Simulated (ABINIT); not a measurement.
# CrB (Cmcm) in ABINIT: notebook, part 2 of 2

ABINIT 10.8.3 (patched build). Earlier steps stand in the parts before.

## Step 5: Single point, LDA+U, collinear spin, ferromagnetic start

Contents of run.abi:

```
pp_dirpath "./"
pseudos "Cr.GGA_PBE-JTH.xml, B.GGA_PBE-JTH.xml"

acell 3*1.0 Angstrom
rprim
     1.4845000000    -3.9290000000     0.0000000000
     1.4845000000     3.9290000000     0.0000000000
     0.0000000000     0.0000000000     2.9320000000
ntypat 2
znucl 24 5
natom 4
typat 1 1 2 2
xred
     0.1445000000     0.8555000000     0.2500000000
     0.8555000000     0.1445000000     0.7500000000
     0.4350000000     0.5650000000     0.2500000000
     0.5650000000     0.4350000000     0.7500000000
chkprim 0
chksymtnons 0
tolsym 1.0e-6

ecut 23.0
pawecutdg 45.0

kptopt 1
ngkpt 6 6 5
nshiftk 1
shiftk 0.0 0.0 0.0

ixc 7

nband 23
occopt 3
tsmear 0.05 eV

nsppol 2
spinat
     0.0000000000     0.0000000000     3.0000000000
     0.0000000000     0.0000000000     3.0000000000
     0.0000000000     0.0000000000     0.0000000000
     0.0000000000     0.0000000000     0.0000000000

usepawu 1
lpawu 2 -1
upawu 8.0 0.0 eV
jpawu 0.0 0.0 eV

nstep 100
tolvrs 1.0e-9

iomode 3
prtwf 0
prtden 0
prteig 0
prtebands 0
```

Potentials or basis: JTH PAW PBE v2.0.

The run is started by

```sh
abinit run.abi > log 2>&1
```

run.abo:

```text
.Version 10.8.3 of ABINIT
 Symmetries : space group Cm c m (# 63); Bravais oC (1-face-center ortho.)
================================================================================
 Values of the parameters that define the memory need of the present run
     intxc =       0    ionmov =       0      iscf =      17    lmnmax =      18
     lnmax =       6     mgfft =      36  mpssoang =       3    mqgrid =    3001
     natom =       4  nloc_mem =       2    nspden =       2   nspinor =       1
    nsppol =       2      nsym =       8    n1xccc =       1    ntypat =       2
    occopt =       3   xclevel =       1
       mpw =        1233          nfft =       31104          nkpt =          39
 PAW method is used; the additional fine FFT grid is defined by:
   mgfftf=        48    nfftf =     82944
================================================================================
================================================================================

--------------------------------------------------------------------------------
------------- Echo of variables that govern the present computation ------------
--------------------------------------------------------------------------------
 -outvars: echo values of preprocessed input variables --------
            acell      1.8897261259E+00  1.8897261259E+00  1.8897261259E+00 Bohr
              amu      5.19961000E+01  1.08110000E+01
          chkprim           0
      chksymtnons           0
             ecut      2.30000000E+01 Hartree
              ixc           7
         kptrlatt        6    0    0      0    6    0      0    0    5
          kptrlen      2.77033850E+01
            lpawu           2      -1
            natom           4
            nband          23
            ngfft          36      36      24
          ngfftdg          48      48      36
             nkpt          39
           nspden           2
           nsppol           2
            nstep         100
             nsym           8
           ntypat           2
           occopt           3
        pawecutdg      4.50000000E+01 Hartree
           prtden           0
        prtebands           0
           prteig           0
            prtwf           0
            rprim      1.4845000000E+00 -3.9290000000E+00  0.0000000000E+00
                       1.4845000000E+00  3.9290000000E+00  0.0000000000E+00
                       0.0000000000E+00  0.0000000000E+00  2.9320000000E+00
          spgroup          63
[... 278 lines left out ...]
 prteigrs : prtvol=0 or 1, do not print more k-points.

--- !EnergyTerms
iteration_state     : {dtset: 1, }
comment             : Components of total free energy in Hartree
kinetic             :  3.49148696393766E+01
hartree             :  3.81205941253437E+01
xc                  : -1.16992929288985E+01
Ewald energy        : -1.33815340141637E+02
psp_core            :  9.19451642493548E+00
local_psp           : -1.06338840342933E+02
PAW spherical_terms : -1.06389055401207E+01
internal            : -1.80262398763933E+02
'-kT*entropy'       : -4.50867930012102E-04
total_energy        : -1.80262849631863E+02
total_energy_eV     : -4.90520202713383E+03
...

--- !EnergyTermsDC
iteration_state     : {dtset: 1, }
comment             : '"Double-counting" decomposition of free energy'
band_energy         : -1.83711950561154E+01
Ewald energy        : -1.33815340141637E+02
psp_core            :  9.19451642493548E+00
xc_dc               : -3.46291614225333E+01
PAW spherical_terms : -2.64122031831199E+00
internal            : -1.80262400513662E+02
'-kT*entropy'       : -4.50867930012102E-04
total_energy_dc     : -1.80262851381592E+02
total_energy_dc_eV  : -4.90520207474637E+03
...

--- !EnergyTermsWithPAWCore
iteration_state     : {dtset: 1, }
comment             : 'Components of total free energy, including PAW core contributions'
Total energy        : -2.14649026848258E+03
Total energy DC     : -2.14649027023231E+03
Total energy (eV)   : -5.84089757689190E+04
Total energy DC (eV): -5.84089758165316E+04
...

 Cartesian components of stress tensor (hartree/bohr^3)
  sigma(1 1)= -1.92653990E-03  sigma(3 2)=  0.00000000E+00
  sigma(2 2)= -1.26066214E-03  sigma(3 1)=  0.00000000E+00
  sigma(3 3)= -1.39903846E-03  sigma(2 1)=  0.00000000E+00

-Cartesian components of stress tensor (GPa)         [Pressure=  4.4977E+01 GPa]
- sigma(1 1)= -5.66807606E+01  sigma(3 2)=  0.00000000E+00
- sigma(2 2)= -3.70899606E+01  sigma(3 1)=  0.00000000E+00
- sigma(3 3)= -4.11611326E+01  sigma(2 1)=  0.00000000E+00

== END DATASET(S) ==============================================================
================================================================================

 -outvars: echo values of variables after computation  --------
            acell      1.8897261259E+00  1.8897261259E+00  1.8897261259E+00 Bohr
           etotal     -1.8026285138E+02
            fcart     -3.8000908406E-19 -1.9948546168E-03 -0.0000000000E+00
                       3.8000908406E-19  1.9948546168E-03 -0.0000000000E+00
                       1.3219713823E-18 -1.9917527384E-02 -0.0000000000E+00
                      -1.3219713823E-18  1.9917527384E-02 -0.0000000000E+00
            rprim      1.4845000000E+00 -3.9290000000E+00  0.0000000000E+00
                       1.4845000000E+00  3.9290000000E+00  0.0000000000E+00
                       0.0000000000E+00  0.0000000000E+00  2.9320000000E+00
           strten     -1.9265398957E-03 -1.2606621381E-03 -1.3990384613E-03
                       0.0000000000E+00  0.0000000000E+00  0.0000000000E+00
           xangst      1.4845000000E+00  2.7935190000E+00  7.3300000000E-01
                       1.4845000000E+00 -2.7935190000E+00  2.1990000000E+00
                       1.4845000000E+00  5.1077000000E-01  7.3300000000E-01
                       1.4845000000E+00 -5.1077000000E-01  2.1990000000E+00
             xred      1.4450000000E-01  8.5550000000E-01  2.5000000000E-01
                       8.5550000000E-01  1.4450000000E-01  7.5000000000E-01
                       4.3500000000E-01  5.6500000000E-01  2.5000000000E-01
                       5.6500000000E-01  4.3500000000E-01  7.5000000000E-01
 Calculation completed.
```

It took 2.8 min on 1 thread of Arm Neoverse V1, shared host; peak memory 0.15 GiB.

What came out:

```yaml
Free_energy: -4905.2021 eV
Pressure: 45.0 GPa
Largest_force: 1.024 eV/Å
Band_gap_on_the_k_mesh: none (metal or under the smearing width)
Net_moment: 6.46 μB per cell
Site_moments: Cr +3.23; B -0.23 μB
```

Forces on the atoms (eV/Å):
```
Cr   0.000 -0.103  0.000
Cr   0.000  0.103  0.000
B    0.000 -1.024  0.000
B    0.000  1.024  0.000
```

Stress tensor (GPa, compression positive):
```
56.68  0.00  0.00
 0.00 37.09  0.00
 0.00  0.00 41.16
```

Levels at points of the mesh, in eV from the Fermi level:
Spin up:
```tsv
k point	band 16	band 17	band 18	band 19	band 20	band 21	band 22	band 23
(0.00, 0.00, 0.00)	-2.21	-1.65	-1.59	-0.92	-0.80	-0.76	2.44	4.17
(0.50, 0.00, 0.00)	-2.98	-2.24	-1.79	-1.68	-1.66	-1.10	2.95	3.34
(0.50, 0.50, 0.00)	-2.21	-2.05	-1.90	-0.56	-0.55	0.90	1.58	5.21
```
Spin down:
```tsv
k point	band 12	band 13	band 14	band 15	band 16	band 17
(0.00, 0.00, 0.00)	-2.05	-1.66	-0.19	2.29	3.32	4.00
(0.50, 0.00, 0.00)	-3.23	-2.70	-0.82	1.97	2.21	4.25
(0.50, 0.50, 0.00)	-1.37	-1.31	0.18	1.45	4.22	4.33
```

Eigenvalues of the final occupation matrices:
| site | spin | trace | eigenvalues |
| --- | --- | --- | --- |
| atom 1 | 1 | 3.56 | 0.62 0.62 0.70 0.77 0.84 |
| atom 1 | 2 | 0.32 | 0.03 0.04 0.06 0.09 0.11 |
| atom 2 | 1 | 3.56 | 0.62 0.62 0.70 0.77 0.84 |
| atom 2 | 2 | 0.32 | 0.03 0.04 0.06 0.09 0.11 |

Caveat: the k mesh is coarse (spacing up to 0.43 Å⁻¹), so the values aren't converged; the pressure on the cell as given is tens of GPa; the PAW data sets were made with another functional, which shifts forces and pressure a little; the U is typed as a test and isn't derived for this compound; the atomic spheres overlap. The state reached can hang on the start; a lower one may exist.

## Step 6: Summary

| U | gap on the mesh (eV) | pressure (GPa) | moment (μB) | largest force (eV/Å) |
| --- | --- | --- | --- | --- |
| Cr d U = 4 eV | none | -6.5 | 2.43 | 0.22 |
| Cr d U = 6 eV | none | 29.5 | 5.51 | 0.54 |
| Cr d U = 8 eV | none | 45.0 | 6.46 | 1.02 |

Alike in all rows: task single point; level LDA+U; potentials or basis JTH PAW PBE v2.0; spin collinear, ferromagnetic start; cell as given; k mesh 6 × 6 × 5; cutoff (eV) 626; smearing fermi-dirac 0.05 eV; the mesh is coarse, so values aren't converged.

Caveats: all runs use coarse meshes; the PAW data sets were made with another functional, which shifts forces and pressure a little; the U is typed as a test and isn't derived for this compound; the atomic spheres overlap; the pressure on the cell as given is tens of GPa (some runs).

Absolute energies hang on the potentials; compare differences alone.
